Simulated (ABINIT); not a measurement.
# SnS (Fm-3m) in ABINIT: settings compared, part 2 of 2

ABINIT 10.8.3 (patched build). The steps go on from the part before.

## (5) Band structure, TB-mBJ

File run.abi:

```
# Datasets: ground state, then fixed potential
ndtset 2

# Pseudopotentials
pp_dirpath "./"
pseudos "Sn.LDA_PW-JTH.xml, S.LDA_PW-JTH.xml"

# Structure
acell 3*1.0 Angstrom
rprim
     0.0000000000     2.9000000000     2.9000000000
     2.9000000000     0.0000000000     2.9000000000
     2.9000000000     2.9000000000     0.0000000000
ntypat 2
znucl 50 16
natom 2
typat 1 2
xred
     0.5000000000     0.5000000000     0.5000000000
     0.0000000000     0.0000000000     0.0000000000

# Plane-wave basis
ecut 26.0
pawecutdg 48.0

# Exchange and correlation
ixc -208012
usekden 1
pawxcdev 0

# Bands and occupations
occopt 3
tsmear 0.00183747

# SCF cycle
nstep 100
diemix 0.3
optforces 0
optstress 0

# Output
iomode 3
prtwf 0
prteig 0
prtebands 0
prtden1 1
prtkden1 1

# Dataset 1
kptopt1 1
ngkpt1 8 8 8
nshiftk1 1
shiftk1 0.0 0.0 0.0
nband1 14
tolvrs1 1.0e-7

# Dataset 2: bands along G-X-W-K-G-L-U-W-L-K
iscf2 -2
getden2 1
getkden2 1
nband2 20
nbdbuf2 4
tolwfr2 1.0e-11
kptopt2 -9
ndivsm2 6
prteig2 1
prtvol2 -3
kptbounds2
     0.0000000000     0.0000000000     0.0000000000
     0.5000000000     0.0000000000     0.5000000000
     0.5000000000     0.2500000000     0.7500000000
     0.3750000000     0.3750000000     0.7500000000
     0.0000000000     0.0000000000     0.0000000000
     0.5000000000     0.5000000000     0.5000000000
     0.6250000000     0.2500000000     0.6250000000
     0.5000000000     0.2500000000     0.7500000000
     0.5000000000     0.5000000000     0.5000000000
     0.3750000000     0.3750000000     0.7500000000
```

Potentials or basis: JTH PAW LDA v2.0.

Started as:

```
> abinit run.abi > log 2>&1
```

run.abo:

```text
.Version 10.8.3 of ABINIT
 DATASET    1 : space group Fm -3 m (#225); Bravais cF (face-center cubic)
================================================================================
 Values of the parameters that define the memory need for DATASET  1.
     intxc =       0    ionmov =       0      iscf =       7    lmnmax =      18
     lnmax =       6     mgfft =      36  mpssoang =       3    mqgrid =    3001
     natom =       2  nloc_mem =       2    nspden =       1   nspinor =       1
    nsppol =       1      nsym =      48    n1xccc =       1    ntypat =       2
    occopt =       3   xclevel =       2
       mpw =        2120          nfft =       46656          nkpt =          29
 PAW method is used; the additional fine FFT grid is defined by:
   mgfftf=        50    nfftf =    125000
================================================================================
================================================================================

 DATASET    2 : space group Fm -3 m (#225); Bravais cF (face-center cubic)
================================================================================
 Values of the parameters that define the memory need for DATASET  2.
     intxc =       0    ionmov =       0      iscf =      -2    lmnmax =      18
     lnmax =       6     mgfft =      36  mpssoang =       3    mqgrid =    3001
     natom =       2  nloc_mem =       2    nspden =       1   nspinor =       1
[... 1203 lines left out ...]
  -0.58321   -0.58317   -0.58311   -0.58308   -0.58308   -0.28564    0.04632    0.12481
   0.12481    0.15625    0.37235    0.41482    0.41482    0.44091    0.48330    0.48330
   0.52797    0.56730    0.61201    0.66948
 kpt#   5, nband= 20, wtk=  1.00000, kpt=  0.1176  0.0000  0.1176 (reduced coord)
[... 381 lines left out ...]
   0.11036    0.16687    0.33144    0.34686    0.40527    0.48770    0.58451    0.59575
   0.68944    0.71605    0.73208    0.80189
 kpt# 101, nband= 20, wtk=  1.00000, kpt=  0.4000  0.4000  0.7000 (reduced coord)
  -0.58399   -0.58311   -0.58303   -0.58261   -0.58246   -0.24087   -0.03509    0.04723
   0.10584    0.15682    0.34319    0.35761    0.41509    0.47523    0.58749    0.60755
   0.69041    0.71020    0.73921    0.79721
 kpt# 102, nband= 20, wtk=  1.00000, kpt=  0.3875  0.3875  0.7250 (reduced coord)
  -0.58407   -0.58308   -0.58306   -0.58257   -0.58244   -0.23968   -0.02849    0.03845
   0.10181    0.14787    0.35248    0.36790    0.42297    0.46385    0.59275    0.62017
   0.68859    0.70058    0.75282    0.78469
 kpt# 103, nband= 20, wtk=  1.00000, kpt=  0.3750  0.3750  0.7500 (reduced coord)
  -0.58414   -0.58314   -0.58301   -0.58253   -0.58241   -0.23901   -0.02282    0.03334
   0.09839    0.13997    0.35901    0.37743    0.42862    0.45424    0.60033    0.62959
   0.68815    0.69185    0.76649    0.76987

== END DATASET(S) ==============================================================
================================================================================

 -outvars: echo values of variables after computation  --------
            acell      1.8897261259E+00  1.8897261259E+00  1.8897261259E+00 Bohr
           etotal1    -6.4845800391E+01
            fcart1     9.9999999999E+99  9.9999999999E+99  9.9999999999E+99
                       9.9999999999E+99  9.9999999999E+99  9.9999999999E+99
            rprim      0.0000000000E+00  2.9000000000E+00  2.9000000000E+00
                       2.9000000000E+00  0.0000000000E+00  2.9000000000E+00
                       2.9000000000E+00  2.9000000000E+00  0.0000000000E+00
           strten1     9.9999999999E+99  9.9999999999E+99  9.9999999999E+99
                       9.9999999999E+99  9.9999999999E+99  9.9999999999E+99
           xangst      2.9000000000E+00  2.9000000000E+00  2.9000000000E+00
                       0.0000000000E+00  0.0000000000E+00  0.0000000000E+00
             xred      5.0000000000E-01  5.0000000000E-01  5.0000000000E-01
                       0.0000000000E+00  0.0000000000E+00  0.0000000000E+00
 Calculation completed.
```

What came out:

```yaml
Band_gap_on_the_k_mesh: 0.13 eV, direct
Band_gap_along_the_path: 0.07 eV, indirect (least direct gap 0.13 eV)
Valence_electrons_inside_the_program's_atomic_spheres: Sn 11.72; S 3.53
```

Levels at the corners of the path, in eV from the valence-band top:
```
point  band 8  band 9  band 10  band 11  band 12  band 13
    Γ   -3.38   -3.38    -3.38     4.72     4.72     4.72
    X   -6.16   -4.65    -4.65     2.89     5.33     5.33
    W   -5.63   -5.63    -1.75     1.57     4.24     4.24
    K   -5.97   -4.20    -3.07     2.89     3.39     4.78
    Γ   -3.38   -3.38    -3.38     4.72     4.72     4.72
    L   -3.18   -3.18     0.00     0.13     1.16     1.16
    U   -5.97   -4.20    -3.07     2.89     3.39     4.78
    W   -5.63   -5.63    -1.75     1.57     4.24     4.24
    L   -3.18   -3.18     0.00     0.13     1.16     1.16
    K   -5.97   -4.20    -3.07     2.89     3.39     4.78
```

Caveat: the constant c of TB-mBJ comes from the pseudo density here, which moves gaps by up to 0.3 eV between sets of potentials; the PAW data sets were made with another functional, which shifts forces and pressure a little; spin-orbit coupling is left out, which moves the levels of the heavy elements.

## (6) Summary

```tsv
level	potentials or basis	cutoff (eV)	fine-grid cutoff	pressure (GPa)
LDA	JTH PAW LDA v2.0	599	1197.3 eV	-3.3
PBEsol	JTH PAW PBE v2.0	599	1197.3 eV	-1.8
r2SCAN	JTH PAW PBE v2.0	707	1306.15 eV	0.0
TB-mBJ	JTH PAW LDA v2.0	707	1306.15 eV	-
```

Alike in all rows: task band structure; no spin polarisation; cell as given; k mesh 8 × 8 × 8; smearing fermi-dirac 0.05 eV.

Caveats: spin-orbit coupling is left out, which moves the levels of the heavy elements; the PAW data sets were made with another functional, which shifts forces and pressure a little (some runs); the constant c of TB-mBJ comes from the pseudo density here, which moves gaps by up to 0.3 eV between sets of potentials (some runs).

Absolute energies hang on the potentials; compare differences alone.
